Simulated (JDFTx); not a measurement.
**CrB2: equation of state with PBEsol**

Crystal: CrB2.

```xyz
3
Lattice="2.9700 0.0000 0.0000 -1.4850 2.5721 0.0000 0.0000 0.0000 3.0700" Properties=species:S:1:pos:R:3 pbc="T T T"
Cr    0.0000    0.0000    0.0000
B     1.4850    0.8574    1.5350
B     0.0000    1.7147    1.5350
```

```json
{"Program": "JDFTx 1.7.0 (patched build)", "Task": "equation of state", "Functional": "PBEsol", "Potentials or basis": "PseudoDojo-SR-PBEsol-0.4.1-standard with smoothed tails", "Cutoff": "1279 eV", "Density cutoff": "10231 eV", "k mesh": "10 × 10 × 9", "Occupations": "fermi-dirac, width 0.05 eV", "Spin": "collinear spin, ferromagnetic start", "Starting moments": "[3.0, 0.0, 0.0] μB", "Local potential set to -Z/r beyond": "6 bohr", "Density cutoff over wavefunction cutoff": "8", "Max SCF steps": "100", "SCF threshold on the energy": "1e-09 Ha", "Solver of the electrons": "scf"}
```

```
Equilibrium volume                        : 7.52 Å³/atom
Bulk modulus at fixed shape and positions : 275 GPa
Pressure derivative of the bulk modulus   : 6.2 (rough: it moves with the points fitted)
```

Energy against volume, from the lowest point:
| volume (Å³/atom) | energy (meV/atom) |
| --- | --- |
| 7.348 | 3.38 |
| 7.505 | 0.00 |
| 7.661 | 2.06 |
| 7.817 | 9.06 |
| 7.974 | 20.48 |
| 8.130 | 35.20 |
| 8.286 | 53.08 |

Caveat: the cell was scaled at fixed shape and fractional positions, which overstates the stiffness of a crystal with free parameters, most of all of layers and chains.
